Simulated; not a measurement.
# NaNiO2 (C2/m): a series of runs

One crystal, NaNiO2, is run at these levels: PBE; tasks: phonons, elastic constants.

All numbers are computed with an electronic-structure code; they aren't measurements. Logs are shortened: lines on timing, memory, paths and dates and some standing lists are left out, and cuts for length are marked.

## Step 1: Starting point

The structure is monoclinic, space group C2/m (No. 12). The conventional cell has a = 5.330 Å, b = 2.860 Å, c = 5.590 Å, α = 90.00°, β = 110.50°, γ = 90.00°. Ni (site symmetry 2/m) is surrounded by 6 O at 1.95 to 2.17 Å. Na (site symmetry 2/m) has 6 O at 2.29 to 2.34 Å as nearest neighbours. O (site symmetry m) has 3 Ni at 1.95 to 2.17 Å as nearest neighbours.

## Step 2: Phonons, PBE, collinear spin, ferromagnetic start

The input, input.yaml:

```yaml
crystal:
  lattice:
    - [2.665, -1.43, 0.0]
    - [2.665, 1.43, 0.0]
    - [-1.9576592612, 0.0, 5.2359975379]
  atoms:
    - { symbol: Ni, position: [0.0, 0.0, 0.0], spin: 1.0 }
    - { symbol: Na, position: [0.5, 0.5, 0.5] }
    - { symbol: O, position: [0.722, 0.722, 0.205] }
    - { symbol: O, position: [0.278, 0.278, 0.795] }
hamiltonian:
  xc: pbe
  pseudopotentials: { kind: paw }
magnetization:
  spin_polarized: true
kpoints:
  mp_grid: { grid: [8, 8, 4] }
scf:
  occupations: { method: fermi_dirac, width: 0.05 }
phonons:
  method: dfpt
```

Potentials or basis: built-in PAW.

Launch:

```
$ dft run input.yaml --threads 2 --pin off --max-ram 5632MiB --backend cpu --events-out ev --progress --plain --runs-dir out
```

The log of the run:

```text
Warning: RAYON_NUM_THREADS=2 ignored (pool sized by the plan → 2); use --threads N
zone centre: on kpoints.mp_grid the ground state, and the responses unless they are solved on pairs of k-points, stand on 78 of the mesh's 256 k-points, reduced under 2 symmetry operations, with k and −k counted as one. Each operation leaves every solved displacement unchanged or reverses it
Engine: dft, x86_64-unknown-linux-gnu
Pseudopotentials: kind: paw
Pseudopotential: Ni, paw, valence charge 18, recommended cutoff 420 eV (normal), Ni.paw
Pseudopotential: Na, paw, valence charge 9, recommended cutoff 420 eV (normal), Na.paw
Pseudopotential: O, paw, valence charge 6, recommended cutoff 420 eV (normal), O.paw
Functional definition: PBE
  parameter kappa = 0.804
  parameter beta = 0.06672455060314922
  exchange = pbe_x(kappa = kappa, mu = beta*pi^2/3)
  correlation = pbe_c(beta = beta)
Crystal: 4 atoms, lattice volume = 39.908 Å³
Basis set: ecut = 420 eV, 775 PW (Γ), exchange–correlation on 48×48×80 points (8 copies of the dense FFT grid, shifted against one another)
Bands: 24, of which v1, the nominal top of the filled ones, is band 20 counted from 1 (19 counted from 0)
Symmetry: 4 space group operations
Space group: C2/m (ITA 12), of the structure as read, at distance tolerance 3.4e-5 Å
Magnetic group: BNS 12.58 (UNI 65), of the structure as read, at distance tolerance 3.4e-5 Å
k-points: 78 of 256
Non-local potential: Ni, projectors of the file, l = 0: 3, l = 1: 2, l = 2: 3, l = 3: 1
Non-local potential: Na, projectors of the file, l = 0: 3, l = 1: 2, l = 2: 1
Non-local potential: O, projectors of the file, l = 0: 2, l = 1: 2, l = 2: 1
PAW form: soft (Blöchl's): semilocal exchange-correlation on the pseudo side does not see the compensation charge
PAW one-centre angular grid: Ni, 590 points (default); XC on 64 Gauss nodes
PAW one-centre angular grid: Na, 110 points (default); XC on 64 Gauss nodes
PAW one-centre angular grid: O, 110 points (default); XC on 64 Gauss nodes
Initial density: superposition of atomic densities (chi_scale 0.1, normalization cell, long waves kept (reshape's long-wave potential 0.10 eV rms))
Starting moments: Σ|m| = 1 μB on 1 of 4 sites
Initial wavefunctions: pseudopotential atomic-orbital guess
Functional: x = pbe(κ = 0.804, μ = 0.2195149727645171), c = pbe(β = 0.06672455060314922)
SCF 1 converged in 14 iterations: F = -8460.476364 eV  dr2 = 9.25e-10
a single point of the input's cell can leave the moments in the input for a lower state (scf.lower_state_search): this run first made a single point of its cell. This run's own SCFs start from the density of the state that the single point found, with the moments in the input. The single point stayed on the moments in the input.
k-points: 78 of 256 (irreducible under 2 space group operations, time reversal used)
Initial density: read from a saved state, or passed on in memory by an earlier SCF of this step, an earlier step, the calling program or the single point that the run made first
Stability of the state it starts from, as read at its close in the collinear treatment: not read negative (Ritz values of 1 − χ₀K, real part plus size of imaginary part, from 0.93 to 1.0, by its mixing steps under the symmetry group of the SCF that read it); its run was given moments
Starting moments: Σ|m| = 1 μB on 1 of 4 sites; this step starts from the density that it was given
iter 1 solved again at ethr=3.64e-8 eV; its pass at ethr=3.10e-3 eV (dr2=1.42e-5 eV) is discarded
SCF iter   1: F=—  HF=-8460.476365 eV  |F-HF|=—  |Δ(HF+E_count)|=         —  Δρ=8.46e-7 (↑6.70e-7 ↓8.46e-7)  dr2=8.38e-10  dr2_m=1.77e-11  M=1.000 μB ∫|m|=1.032 μB  β_m=0.65  ethr=3.64e-8  ⟨swp⟩=3.0  Hψ=25547  notcnv=0
eigensolver tolerance schedule: the retry pair's looser diagonalisation over-reported the residual by 16940.39 of it (diagonalisation noise at 0.25 of the residual, at the tolerance the schedule requests for it); recorded, not acted on — ethr = c·dr2/N_el stays at c = 1.0e-1
preconditioner: auto → none  [metal: Δε(μ)=0.106 eV  Ē_g=15.492 eV  σ=0.050 eV  W_gap=0.47  n_scr=2 (ndim 8)  ℏωp=31.7 eV  f_vac=0.059  D(μ)=0.59/eV (n_scr^D=2)]
SCF iter   2: F=—  HF=-8460.476364 eV  |F-HF|=—  |Δ(HF+E_count)|=   1.08e-6  Δρ=5.83e-7 (↑5.68e-7 ↓5.83e-7)  dr2=3.82e-10  dr2_m=5.68e-12  M=1.000 μB ∫|m|=1.032 μB  β_m=0.44  ethr=2.15e-12  ⟨swp⟩=3.1  Hψ=8760  notcnv=0
SCF iter   3: F=—  HF=-8460.476364 eV  |F-HF|=—  |Δ(HF+E_count)|=  6.91e-11  Δρ=3.07e-7 (↑3.07e-7 ↓2.32e-7)  dr2=6.28e-11  dr2_m=4.06e-12  M=1.000 μB ∫|m|=1.032 μB  β_m=0.51  ethr=1.00e-12  ⟨swp⟩=2.0  Hψ=5257  notcnv=0
SCF iter   4: F=—  HF=-8460.476364 eV  |F-HF|=—  |Δ(HF+E_count)|=  5.46e-11  Δρ=2.21e-7 (↑1.71e-7 ↓2.21e-7)  dr2=3.35e-11  dr2_m=1.16e-12  M=1.000 μB ∫|m|=1.032 μB  β_m=0.45  ethr=1.00e-12  ⟨swp⟩=2.1  Hψ=4248  notcnv=0
SCF iter   5: F=—  HF=-8460.476364 eV  |F-HF|=—  |Δ(HF+E_count)|=  3.64e-12  Δρ=5.78e-8 (↑4.36e-8 ↓5.78e-8)  dr2=1.03e-12  dr2_m=5.27e-13  M=1.000 μB ∫|m|=1.032 μB  β_m=0.60  ethr=1.00e-12  ⟨swp⟩=1.0  Hψ=3744  notcnv=0
SCF iter   6: F=—  HF=-8460.476364 eV  |F-HF|=—  |Δ(HF+E_count)|=  1.82e-12  Δρ=4.31e-8 (↑2.11e-8 ↓4.31e-8)  dr2=9.67e-13  dr2_m=1.74e-13  M=1.000 μB ∫|m|=1.032 μB  β_m=0.68  ethr=1.00e-12  ⟨swp⟩=1.0  Hψ=3744  notcnv=0
SCF iter   7: F=-8460.476364 eV  HF=-8460.476364 eV  |F-HF|=5.46e-12  |Δ(HF+E_count)|=  5.46e-12  Δρ=7.35e-8 (↑4.00e-8 ↓7.35e-8)  dr2=4.03e-12  dr2_m=1.76e-13  M=1.000 μB ∫|m|=1.032 μB  ethr=1.00e-12  ⟨swp⟩=3.0  Hψ=14204  notcnv=0
SCF 2 converged in 7 iterations: F = -8460.476364 eV  dr2 = 4.03e-12
DFPT response loops at Γ: preconditioner auto → Kerker (q_TF=auto, 2.718 Å⁻¹) (partly filled bands, converged f_vac=0.059); β = 1.00, the filter's whole step (`scf.mixing.beta` (0.30) is not read by the response loops under this deck's `scf.mixing.preconditioner`; to damp them name `kerker` or `kerker_dos`, under which they read `scf.mixing.beta`, and type it under 1.00, their step now; both keys bind the ground state too); Broyden in place of MSR1
SCF converged after 7 iterations
Magnetization: 0.9999 μB (20.0000 up, 19.0000 down)
Absolute magnetization: 1.0319 μB (∫|ρ↑−ρ↓|, with the PAW one-centre terms)
Spin contamination: 0.0104 ħ² per cell (⟨S²⟩ above its minimum at these occupations)
Per-site moments (μB) at R_I (Å): [(0.7348691736321082, 0.8050065616171704), (0.004059566183483944, 0.9450105394913982), (0.10687192527824026, 0.8050065616171704), (0.1068719252782404, 0.8050065616171705)]
Free energy (F): -8460.476364 eV
Harris-Foulkes:  -8460.476364 eV  (|F-HF|=5.46e-12)
Internal energy: -8460.470673 eV  (E = F + TS)
E sigma→0 (E₀):  -8460.473518 eV
Entropy (-TS):   -0.005691 eV (-1.423 meV/atom)
Fermi energy:    9.655512 eV
--- Per-component energies (eV) ---
  E_band       = -587.468866
  E_kinetic    = 746.857289
  E_local      = -6198.671644  (includes V_loc(G=0)·N_el)
  E_nonlocal   = 845.839982
  E_hartree    = 2496.372335
  E_xc         = -270.587018
  E_vxc        = -346.738318  (∫ρ·V_xc dr)
  E_paw        = -2204.465642  (= ΣΔE_a)
  E_vpaw       = -627.506109  (= ΣTr[D̂ρ^β])
  E_aug_tail   = 0.005135  (compensation charges beyond the density's cutoff)
  E_ewald      = -3875.821109
  E_smearing   = -0.005691  (= −TS)
  E_closure    = 0.000000  (closes the sum)
  Σ components = -8460.476364   (vs F -8460.476364, Δ=0.00e0)
--- Band table (eV; the first three rows and the last of 156) ---
  k-point 0 ↑: bands = ["-94.8301", "-55.2803", "-55.2683", "-55.0024", "-41.0103", "-13.0302", "-12.8462", "-12.8347", "-9.5702", "-8.0895", "3.3227", "4.5076", "4.6717", "7.1265", "7.4655", "7.4881", "7.6650", "7.7491", "8.0954", "9.7288", "10.4401", "13.3444", "17.1779", "19.2992"]
  k-point 1 ↑: bands = ["-94.8301", "-55.2803", "-55.2683", "-55.0024", "-41.0103", "-13.0455", "-12.8462", "-12.8348", "-9.4448", "-8.2235", "3.6085", "4.5178", "4.6872", "6.8193", "7.1571", "7.4888", "7.6303", "7.6989", "8.1942", "9.7645", "10.4691", "14.0615", "16.7759", "19.1828"]
  k-point 2 ↑: bands = ["-94.8301", "-55.2803", "-55.2683", "-55.0024", "-41.0103", "-13.0605", "-12.8462", "-12.8348", "-9.2860", "-8.3910", "3.9854", "4.5281", "4.7102", "6.2062", "7.1488", "7.4895", "7.5961", "7.6574", "8.2261", "9.7969", "10.4974", "15.5142", "15.5572", "19.1262"]
  k-point 77 ↓: bands = ["-93.8566", "-54.5263", "-54.5252", "-53.6714", "-40.9836", "-13.1321", "-12.8918", "-12.8725", "-8.1481", "-8.1013", "3.4772", "4.5406", "5.1134", "5.5591", "6.5954", "6.8920", "8.0215", "8.3024", "8.6608", "10.5753", "10.9349", "18.3506", "18.8845", "19.7687"]
--- Phonons (Γ-DFPT): 9 representative perturbations + reference, on 78 of 256 k-points (Σ response iterations 34) ---
  k mesh reduced under 2 symmetry operations, with k and −k counted as one. Each operation leaves every solved displacement unchanged or reverses it
  ASR residual: 9.102e-4 → 0.000e0 eV/Å²; symmetrization residual: 2.201e-5 eV/Å²
  ASR residual per site (eV/Å²): 9.10e-4 1.04e-5 1.95e-5 1.95e-5
  Γ frequencies (cm⁻¹): 0.00 0.00 0.00 193.83 203.47 266.97 302.54 330.18 336.98 478.11 514.41 521.22
  non-analytic LO–TO correction: not included (Born effective charges unavailable; polar crystals: no LO–TO splitting at Γ)
```

Wall time 32 s (2 threads of AMD EPYC 9R45 (Zen 5), shared host); peak memory 0.74 GiB.

Results:

* Free energy: -8460.4764 eV
* Band gap on the k mesh: none (metal or under the smearing width)
* Net moment: 1.00 μB per cell
* Absolute moment: 1.03 μB per cell
* Site moments: Ni +0.73; Na +0.00; O +0.11 μB
* Highest phonon frequency at Γ: 521 cm⁻¹

Levels at points of the mesh, in eV from the Fermi level:
Spin up:
| k point | band 18 | band 19 | band 20 | band 21 | band 22 | band 23 |
| --- | --- | --- | --- | --- | --- | --- |
| (0.00, 0.00, 0.00) | -1.91 | -1.56 | 0.07 | 0.78 | 3.69 | 7.52 |
| (0.00, 0.00, -0.50) | -2.00 | -1.43 | 0.14 | 0.84 | 5.86 | 5.90 |
| (0.00, -0.50, 0.00) | -2.00 | -1.56 | -0.16 | 0.41 | 8.94 | 8.98 |
| (0.00, -0.50, -0.50) | -2.01 | -1.60 | -0.07 | 0.49 | 7.40 | 9.32 |
| (-0.50, -0.50, 0.00) | -1.83 | -1.52 | -0.20 | 0.75 | 7.46 | 9.21 |
| (-0.50, -0.50, -0.50) | -1.83 | -1.49 | -0.41 | 0.74 | 8.54 | 9.19 |
Spin down:
| k point | band 17 | band 18 | band 19 | band 20 | band 21 | band 22 |
| --- | --- | --- | --- | --- | --- | --- |
| (0.00, 0.00, 0.00) | -1.75 | -1.57 | -1.08 | 1.15 | 1.34 | 3.83 |
| (0.00, 0.00, -0.50) | -1.74 | -1.74 | -0.98 | 1.22 | 1.40 | 5.95 |
| (0.00, -0.50, 0.00) | -1.73 | -1.37 | -1.05 | 0.87 | 1.18 | 9.05 |
| (0.00, -0.50, -0.50) | -1.81 | -1.36 | -1.09 | 1.03 | 1.19 | 7.48 |
| (-0.50, -0.50, 0.00) | -1.71 | -1.35 | -1.00 | 1.08 | 1.29 | 7.53 |
| (-0.50, -0.50, -0.50) | -1.63 | -1.35 | -0.99 | 0.92 | 1.28 | 8.70 |

Phonon frequencies in cm⁻¹ (negative: imaginary):
```tsv
q point	frequencies
(0.000, 0.000, 0.000)	0 0 0 194 203 267 303 330 337 478 514 521
```

Caveat: a cell with one magnetic atom can't hold antiferromagnetic order, which such compounds often take; semilocal functionals often make such compounds metallic where correlation or magnetic order opens a gap, which also shifts bond lengths.

## Step 3: Elastic constants, PBE, collinear spin, ferromagnetic start

input.yaml, as its differences from that of step 2:

```diff
@@ -19,3 +19,7 @@
   occupations: { method: fermi_dirac, width: 0.05 }
-phonons:
-  method: dfpt
+output:
+  forces: true
+  stress: true
+elastic:
+  mode: relaxed_ion
+  stencil: two_point
```

Potentials or basis: built-in PAW.

Launch:

```
$ dft run input.yaml --threads 2 --pin off --max-ram 5632MiB --backend cpu --events-out ev --progress --plain --runs-dir out
```

The log of the run:

```text
Warning: RAYON_NUM_THREADS=2 ignored (pool sized by the plan → 2); use --threads N
Engine: dft, x86_64-unknown-linux-gnu
Pseudopotentials: kind: paw
Pseudopotential: Ni, paw, valence charge 18, recommended cutoff 420 eV (normal), Ni.paw
Pseudopotential: Na, paw, valence charge 9, recommended cutoff 420 eV (normal), Na.paw
Pseudopotential: O, paw, valence charge 6, recommended cutoff 420 eV (normal), O.paw
Functional definition: PBE
  parameter kappa = 0.804
  parameter beta = 0.06672455060314922
  exchange = pbe_x(kappa = kappa, mu = beta*pi^2/3)
  correlation = pbe_c(beta = beta)
Crystal: 4 atoms, lattice volume = 39.908 Å³
Basis set: ecut = 420 eV, 775 PW (Γ), exchange–correlation on 48×48×80 points (8 copies of the dense FFT grid, shifted against one another)
Bands: 24, of which v1, the nominal top of the filled ones, is band 20 counted from 1 (19 counted from 0)
Symmetry: 4 space group operations
Space group: C2/m (ITA 12), of the structure as read, at distance tolerance 3.4e-5 Å
Magnetic group: BNS 12.58 (UNI 65), of the structure as read, at distance tolerance 3.4e-5 Å
k-points: 78 of 256
Non-local potential: Ni, projectors of the file, l = 0: 3, l = 1: 2, l = 2: 3, l = 3: 1
Non-local potential: Na, projectors of the file, l = 0: 3, l = 1: 2, l = 2: 1
Non-local potential: O, projectors of the file, l = 0: 2, l = 1: 2, l = 2: 1
PAW form: soft (Blöchl's): semilocal exchange-correlation on the pseudo side does not see the compensation charge
PAW one-centre angular grid: Ni, 590 points (default); XC on 64 Gauss nodes
PAW one-centre angular grid: Na, 110 points (default); XC on 64 Gauss nodes
PAW one-centre angular grid: O, 110 points (default); XC on 64 Gauss nodes
Initial density: superposition of atomic densities (chi_scale 0.1, normalization cell, long waves kept (reshape's long-wave potential 0.10 eV rms))
Starting moments: Σ|m| = 1 μB on 1 of 4 sites
Initial wavefunctions: pseudopotential atomic-orbital guess
Functional: x = pbe(κ = 0.804, μ = 0.2195149727645171), c = pbe(β = 0.06672455060314922)
[... 731 lines left out ...]
  dense FFT box of the reference and of every strained cell: 24×24×40
  strains applied: 11, 22, 33, 23, 13, 12; error gains: componentwise 1.00 (the most a stress slope's error grows in a printed constant), spectral 1.00 (1 for all six strains in a standard setting)
  reference relaxed by the batch: 7 steps; max|allowed force component| 8.84e-1 eV/Å at the deck's positions, 3.41e-6 at the last accepted step, 3.48e-6 by the solve of record
  largest displacement 5.6e-2 Å; the constants are those of the deck's cell at these positions:
  atoms:
    - { symbol: Ni, position: [1.9288129290182146e-19, 1.9288129290182146e-19, 3.313071603682518e-19] }
    - { symbol: Na, position: [0.5, 0.5, 0.5] }
    - { symbol: O, position: [0.7140325734587342, 0.7140325734587342, 0.1952963843181861] }
    - { symbol: O, position: [0.28596742654126583, 0.28596742654126583, 0.8047036156818139] }
  C = ∂σ_k/∂η_j (tension-positive GPa; Voigt order 11 22 33 23 13 12):
       187.312    106.153     66.410      0.000      7.569      0.000
       104.139    283.902     73.613      0.000      8.445      0.000
        63.581     72.713    201.218      0.000      8.521      0.000
         0.000      0.000      0.000     61.209      0.000     17.494
         7.478      8.455      8.434      0.000     58.851      0.000
         0.000      0.000      0.000     17.447      0.000     75.485
  reference stress σ⁰ (GPa):     -4.328     -2.331     -1.392     -0.000      0.081     -0.000
  C* (energy form; C + prestress term) asymmetry max|C*_kj − C*_jk| = 1.077e-1 GPa — a small one proves nothing (zero by symmetry where the batch's group is 432, −43m or m−3m); a large one is finite-difference/SCF noise where every solve meets its electron count
  moduli (Voigt/Reuss/Hill, GPa): K = 128.78/121.56/125.17   G = 67.72/63.76/65.74   E = 167.84   ν = 0.277
  mechanically stable: yes (min eigenvalue of sym C = 49.47 GPa)
  the stresses are not corrected for the forces that the relaxations left standing (`elastic.f_tol`)
  strain η (Voigt 11):  stress-route row diagonal C_11 = 187.31 GPa, energy-path curvature d²(F+E_count+ΔE)/dδ²/Ω₀ = 188.29 GPa
         δ    σ_11 (GPa)             F (eV)   n_scf  n_hpsi   n_pw
    -2.000e-3      -4.7060       -8460.5267966       2   31787    792   relax 2 steps, max|allowed force component| 1.26e-5 eV/Å
     2.000e-3      -3.9568       -8460.5310928       2   31828    796   relax 2 steps, max|allowed force component| 4.71e-6 eV/Å
  strain η (Voigt 22):  stress-route row diagonal C_22 = 283.90 GPa, energy-path curvature d²(F+E_count+ΔE)/dδ²/Ω₀ = 283.52 GPa
         δ    σ_22 (GPa)             F (eV)   n_scf  n_hpsi   n_pw
    -2.000e-3      -2.9026       -8460.5276669       2   31780    792   relax 3 steps, max|allowed force component| 1.00e-7 eV/Å
     2.000e-3      -1.7670       -8460.5300394       2   31803    794   relax 3 steps, max|allowed force component| 5.73e-8 eV/Å
  strain η (Voigt 33):  stress-route row diagonal C_33 = 201.22 GPa, energy-path curvature d²(F+E_count+ΔE)/dδ²/Ω₀ = 201.66 GPa
         δ    σ_33 (GPa)             F (eV)   n_scf  n_hpsi   n_pw
    -2.000e-3      -1.7960       -8460.5281962       2   31836    793   relax 3 steps, max|allowed force component| 1.80e-7 eV/Å
     2.000e-3      -0.9911       -8460.5296288       2   31801    797   relax 3 steps, max|allowed force component| 4.38e-7 eV/Å
  strain η (Voigt 23):  stress-route row diagonal C_44 = 61.21 GPa, energy-path curvature d²(F+E_count+ΔE)/dδ²/Ω₀ = 62.62 GPa
         δ    σ_23 (GPa)             F (eV)   n_scf  n_hpsi   n_pw
    -2.000e-3      -0.1224       -8460.5289801       2   53715    794   relax 3 steps, max|allowed force component| 2.57e-6 eV/Å
     2.000e-3       0.1224       -8460.5289801       2   53883    794   relax 3 steps, max|allowed force component| 6.69e-7 eV/Å
  strain η (Voigt 13):  stress-route row diagonal C_55 = 58.85 GPa, energy-path curvature d²(F+E_count+ΔE)/dδ²/Ω₀ = 60.25 GPa
         δ    σ_13 (GPa)             F (eV)   n_scf  n_hpsi   n_pw
    -2.000e-3      -0.0362       -8460.5290100       2   31766    794   relax 2 steps, max|allowed force component| 4.25e-5 eV/Å
     2.000e-3       0.1992       -8460.5289685       2   31881    796   relax 3 steps, max|allowed force component| 4.53e-7 eV/Å
  strain η (Voigt 12):  stress-route row diagonal C_66 = 75.49 GPa, energy-path curvature d²(F+E_count+ΔE)/dδ²/Ω₀ = 77.40 GPa
         δ    σ_12 (GPa)             F (eV)   n_scf  n_hpsi   n_pw
    -2.000e-3      -0.1510       -8460.5289731       2   53817    794   relax 3 steps, max|allowed force component| 4.91e-8 eV/Å
     2.000e-3       0.1510       -8460.5289731       2   54087    794   relax 3 steps, max|allowed force component| 1.88e-5 eV/Å
```

elastic_members.tsv:

```text
# convention: tension-positive GPa; Voigt order 11 22 33 23 13 12; engineering shear strains; stresses and constants hold the Pulay correction, whose part of sigma0, of c and of each member's stress the lines and columns named pulay_correction_..._gpa give (of c_energy it is that of c and, on the columns of strains 1 to 3, that of sigma0; of a layer's constants it is that of c in the plane, times a tenth of its plane spacing in ang); where a line pulay_correction_withheld stands none holds it
[... 22 lines left out ...]
5	2.0000000000e-3	-4.3280781264e0	-2.3306944827e0	-1.3921153466e0	3.4987188780e-2	8.1146367381e-2	1.5096991239e-1	-8.4605289731e3	-8.4605270652e3	2	54087	794	3	1.8793134209e-5	0.0000000000e0	-6.3040175540e-1	-6.4863529757e-1	-6.6075678392e-1	7.8283547087e-4	-3.6215736468e-3	4.6132886111e-4	1.9547841221e-4	0.0000000000e0
```

Run time: 88 s. Hardware: 2 threads of AMD EPYC 9R45 (Zen 5), shared host; peak memory 0.59 GiB.

Results:

```
Free energy            : -8460.5290 eV
Pressure               : 2.7 GPa
Band gap on the k mesh : none (metal or under the smearing width)
Net moment             : 1.00 μB per cell
Absolute moment        : 1.03 μB per cell
Site moments           : Ni +0.72; Na +0.00; O +0.11 μB
Voigt bulk modulus     : 129 GPa
```

Elastic tensor in Voigt notation (GPa, in the Cartesian axes of the cell as first typed):
```
187 106  66   0   8   0
104 284  74   0   8   0
 64  73 201   0   9   0
  0   0   0  61   0  17
  7   8   8   0  59   0
  0   0   0  17   0  75
```

Caveat: elastic constants of metals need much finer meshes, so these are rough; the pressure holds a Pulay correction of +0.6 GPa for the finite cutoff; a cell with one magnetic atom can't hold antiferromagnetic order, which such compounds often take; semilocal functionals often make such compounds metallic where correlation or magnetic order opens a gap, which also shifts bond lengths. With open d or f shells a metallic result of PBE can be an artefact of self-interaction; +U or a hybrid may open a gap.
